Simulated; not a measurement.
## RbCaH$_{3}$ (Pm-3m) under several functionals

Plane-wave DFT with scalar-relativistic PAW potentials. The same structure was relaxed (cell and atoms, symmetry kept) in separate runs at each level. No spin polarisation.

| level | cutoff (eV) | k mesh | V (Å³/atom) | a (Å) | gap (eV) | B0 (GPa) |
| --- | --- | --- | --- | --- | --- | --- |
| LDA | 420 | 6×6×6 | 17.013 | 4.398 | 2.83 | – |
| PBE+D3(BJ) | 420 | 6×6×6 | 17.929 | 4.476 | 3.24 | – |
| PBE | 420 | 6×6×6 | 18.719 | 4.540 | 3.28 | – |

Q: Where does r2SCAN (500 eV, k mesh 6×6×6) fall?

A: V (Å³/atom) 18.433, a (Å) 4.517, gap (eV) 3.77, B0 (GPa) 26. Its volume is between those of PBE+D3(BJ) and PBE. The usual order of volumes, LDA < PBE, holds here (17.013, 18.719 Å³/atom). As a rule LDA overbinds; PBE's gradient term for exchange weakens bonds. Adding D3 to PBE changes the volume by -4.2 %; the term is attractive, so it pulls cells in. In ionic crystals its C6 for cations, set by coordination number and not by charge, is often too large, so it can pull in too far. r2SCAN lies 1.5 % under PBE in volume. Each gap belongs to its own cell, so it mixes the functional's effect with that of the volume; gaps are the least found on the k mesh or on a band path.

Time and hardware: 8 of the runs behind this (inputs of 5 atoms) took 3.4 to 49 s of wall time each (median 16 s), on 1 to 2 threads of AMD EPYC (Zen 3) or Arm Neoverse V2 (where recorded). Of these: PBE cell relaxation, 3.4 s on 2 threads; r2SCAN cell relaxation, 49 s on one thread. This isn't a like-for-like benchmark. Some hosts were shared with other jobs. The program was a development build.
